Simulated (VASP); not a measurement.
A run of VASP 6.6.1:

File POSCAR:

```
SnPt3
4.0
    1.000000000000      0.000000000000      0.000000000000
    0.000000000000      1.000000000000      0.000000000000
    0.000000000000      0.000000000000      1.000000000000
Pt Sn
3 1
Direct
    0.5000000000      0.5000000000      0.0000000000
    0.5000000000      0.0000000000      0.5000000000
    0.0000000000      0.5000000000      0.5000000000
    0.0000000000      0.0000000000      0.0000000000
```

File INCAR.step1:

```
SYSTEM = SnPt3
  PREC = Accurate
  ENCUT = 520
  EDIFF = 1E-5
  ISMEAR = 1
  SIGMA = 0.2
  LREAL = .False.
  LASPH = .True.
  NELM = 60
  ALGO = Normal
  ISIF = 2
  LWAVE = .True.
  LCHARG = .False.
  GGA = PE
```

File INCAR.step2:

```
SYSTEM = SnPt3
  PREC = Accurate
  ENCUT = 520
  EDIFF = 1E-6
  ISMEAR = 1
  SIGMA = 0.2
  LREAL = .False.
  LASPH = .True.
  NELM = 60
  ALGO = Normal
  ISIF = 2
  LWAVE = .False.
  LCHARG = .False.
  METAGGA = MBJ
  ISTART = 1
```

File KPOINTS:

```
regular mesh
0
Gamma
  7 7 7
  0 0 0
```

Potentials or basis: VASP PAW PBE potentials, release 54 (Pt, Sn_d).

Run with:

```sh
$ cat potpaw_PBE.54/Pt/POTCAR potpaw_PBE.54/Sn_d/POTCAR > POTCAR
$ cp INCAR.step1 INCAR
$ mpirun -np 1 vasp_std > vasp.out
$ cp INCAR.step2 INCAR
$ mpirun -np 1 vasp_std > vasp.out
```

Hardware: 1 thread of Intel(R) Xeon(R) 6975P-C (Granite Rapids), on a shared host.

Problem. Estimate the wall time of this run.

Solution. Wall time 77 s on 1 thread of Intel(R) Xeon(R) 6975P-C (Granite Rapids), on a shared host, peak memory 0.18 GiB. Counts: scf iterations 25, k points 20.
